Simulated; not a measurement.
Space group P-3m1 (No. 164). a = 3.741 Å, b = 3.741 Å, c = 5.963 Å, α = 90.00°, β = 90.00°, γ = 120.00°
| atom | site | symmetry | x | y | z |
| --- | --- | --- | --- | --- | --- |
| Gd | 2d | 3m. | 0.6667 | 0.3333 | 0.7511 |
| O | 1a | -3m. | 0.0000 | 0.0000 | 0.0000 |
| O | 2d | 3m. | 0.6667 | 0.3333 | 0.3547 |

Equation of state of this Gd$_{2}$O$_{3}$ structure (not necessarily the ground state), with shape and atoms relaxed at each volume where symmetry leaves them free. Computed with DFT PBE, scalar-relativistic, plane waves, PAW.

Cutoff 420 eV; k points 6×6×4 on the computed 5-atom cell (Γ-centred); Gaussian smearing, width 0.02 eV; collinear spin from starting moments 7.5 7.5 0.0 0.0 0.0 μB.

```csv
V (Å³/atom),E − E(largest V) (meV/atom),P (GPa),gap on mesh (eV)
12.719,53.80,21.14,3.15
13.153,5.70,14.62,3.12
13.586,-25.96,9.01,3.06
14.020,-43.62,4.17,2.99
14.454,-49.13,0.01,2.91
14.887,-44.21,-3.58,2.83
15.321,-30.26,-6.65,2.74
15.899,0.00,-10.08,2.61
```

Problem. Fit a third-order Birch–Murnaghan equation, E = E0 + (9V0B0/16)·[(x − 1)³B0' + (x − 1)²(6 − 4x)] with x = (V0/V)^(2/3), to E(V).

Solution. V0 = 14.46 Å³/atom, B0 = 128 GPa, B0' = 4.0.

Spin-orbit coupling is left out, which matters for the bands of heavy elements.

It was relaxed from a Materials Project cell. The 4f shell has no Hubbard U here.

Run time: one of the runs behind this, the PBE cell relaxation (5 atoms in its input), needed 28 s of wall time on one thread of AMD EPYC 9R45 (Zen 5), with a peak memory of 0.49 GiB. The command was `dft run input.yaml --threads 1 --pin off --max-ram 2560MiB --backend cpu --events-out ev --progress --plain --runs-dir out`. The host was shared, so the time is rough. The program was a development build.
